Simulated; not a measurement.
CaCl2 (Hydrophilite): the effect of functional

The system is CaCl2 (Hydrophilite).

```
Ca Cl
1.0
     6.24000    0.00000    0.00000
     0.00000    6.43000    0.00000
     0.00000    0.00000    4.20000
Ca Cl
2 4
Cartesian
  3.1200 3.2150 2.1000
  0.0000 0.0000 0.0000
  1.4040 5.3047 2.1000
  4.8360 1.1252 2.1000
  4.5240 4.3403 0.0000
  1.7160 2.0897 0.0000
```

Alike in all runs:

```yaml
Program: an electronic-structure code
Task: band structure
Potentials_or_basis: all-electron LAPW, scalar-relativistic
Basis_error_allowed: 0.002 eV/atom
k_mesh: 5 × 4 × 6
Occupations: fermi-dirac, width 0.05 eV
Spin: no spin polarisation
```

| functional | cutoff | gap on the mesh (eV) | pressure (GPa) | largest force (eV/Å) |
| --- | --- | --- | --- | --- |
| PBEsol | 177 eV (chosen from the basis error) | 5.29 | -0.9 | 0.20 |
| LDA | 177 eV (chosen from the basis error) | ? | ? | ? |
| r2SCAN | 178 eV (chosen from the basis error) | 5.97 | 0.0 | 0.17 |

What does the run with functional LDA give?

gap on the mesh 5.11 eV; pressure -2.7 GPa; largest force 0.22 eV/Å.

Wall time of the runs with 6 atoms in the input: LDA band structure, 7.8 s; PBEsol band structure, 8.1 s; r2SCAN band structure, 8.9 s. They ran on 4 threads of Intel Xeon 6975P-C (Granite Rapids). Each time covers all that its run computed. The hosts were shared with other jobs. The program was a development build.
